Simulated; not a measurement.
**Ionic part of the dielectric constant of CsI at 21 GPa, mode by mode**

These are results of an electronic-structure code, DFT PBE, scalar-relativistic, plane waves, PAW, not measurements. Settings: 420 eV plane-wave cutoff, Γ-centred 6×6×6 mesh, fixed occupations. No spin polarisation. Phonons by linear response, acoustic sum rule imposed.

It takes space group Fm-3m (No. 225, cubic). The conventional cell has a = 6.480 Å, b = 6.480 Å, c = 6.480 Å, α = 90.00°, β = 90.00°, γ = 90.00°. Cs (site symmetry m-3m) is surrounded by 6 I at 3.24 Å. I (site symmetry m-3m) is surrounded by 6 Cs at 3.24 Å.

Spin–orbit coupling is left out, which matters for heavy elements. Other phases may be more stable at this pressure.

The primitive cell has V = 68.04 Å³ and ε∞,zz = 4.220. Each polar mode adds Δε = (4.92064×10⁷/V)·S/ν² along z, with S its oscillator strength in e²/amu, ν in cm⁻¹ and V in Å³.

Q: From these modes, find each Δε and ε0,zz.
| ν (cm⁻¹) | S_zz (e²/amu) |
| --- | --- |
| 153.6 | 0.02295 |

A:
```tsv
ν (cm⁻¹)	Δε
153.6	0.70
```

The sum is 0.703, so ε0,zz = 4.92; the run's tensor has 4.92.

Q: Where do the longitudinal modes lie for a wave vector along z?

A: At 166 cm⁻¹. The Lyddane–Sachs–Teller product Π(ν_LO/ν_TO)² = 1.17 matches ε0/ε∞ = 1.17.

This rock-salt form isn't the usual stable structure of the compound at low pressure.

Timing: the PBE phonon run behind this took 47 s (wall time) on one thread (processor not recorded). The program was a development build.
